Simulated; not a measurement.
Crystal: SnSe2.

```
Sn Se
1.0
     3.81100    0.00000    0.00000
    -1.90550    3.30042    0.00000
     0.00000    0.00000    6.13600
Sn Se
1 2
Direct
  0.00421 0.00180 0.99892
  0.65953 0.33097 0.75142
  0.33068 0.66691 0.24652
```

The cell isn't the ideal one: atoms moved at random, drawn with an rms of 0.02 Å.

- Program: an electronic-structure code
- Task: relaxation of cell and atoms
- Functional: rPW86-PBE
- Potentials or basis: all-electron LAPW, scalar-relativistic
- Basis error allowed: 0.001 eV/atom
- k mesh: 8 × 8 × 5
- Occupations: fermi-dirac, width 0.025 eV
- Spin: collinear spin, ferromagnetic start
- Starting moments: [0.5, 0.0, 0.0] μB

At the start: volume 25.73 Å³/atom.

Where does the relaxation end?

Over 10 steps the energy falls by 101.5 meV/atom and the volume is 30.21 Å³/atom (+17.4 %); space group P-3m1 (No. 164, to 0.05 Å); moment 0.00 μB per cell.

Step by step:
```
step  energy change (eV)  largest force (eV/Å)  volume (Å³)
   1              0.0000                1.2692        77.18
   2             -0.0359                1.1370        88.83
   3             -0.2578                0.1114        89.98
   4             -0.2912                0.0386        86.82
   5             -0.2978                0.0426        86.67
   6             -0.3021                0.0204        88.01
   7             -0.3041                0.0224        89.67
   8             -0.3044                0.0141        90.43
   9             -0.3045                0.0013        90.64
  10             -0.3045                0.0013        90.64
```

Final structure:
```cif
data_structure
_symmetry_space_group_name_H-M 'P 1'
_symmetry_Int_Tables_number 1
_cell_length_a 3.9639
_cell_length_b 3.9639
_cell_length_c 6.6608
_cell_angle_alpha 90.001
_cell_angle_beta 90.001
_cell_angle_gamma 119.999
_cell_volume 90.64
loop_
_atom_site_label
_atom_site_type_symbol
_atom_site_fract_x
_atom_site_fract_y
_atom_site_fract_z
_atom_site_occupancy
Sn1 Sn 0.99813 0.99989 0.99896 1
Se1 Se 0.66481 0.33322 0.75733 1
Se2 Se 0.33148 0.66657 0.24059 1
```

Caveat: the volume moved by over 15 %; the starting moments weren't kept.

Timing: the rPW86-PBE cell relaxation behind this (3 atoms in its input) took 24 min of wall time on 2 threads of Arm Neoverse V2, with a peak memory of 1.5 GiB. Command: `dft run input.yaml --threads 2 --pin off --max-ram 6144MiB --backend cpu --events-out ev --progress --plain --runs-dir out`. The host was shared, so the time is rough. The program was a development build.
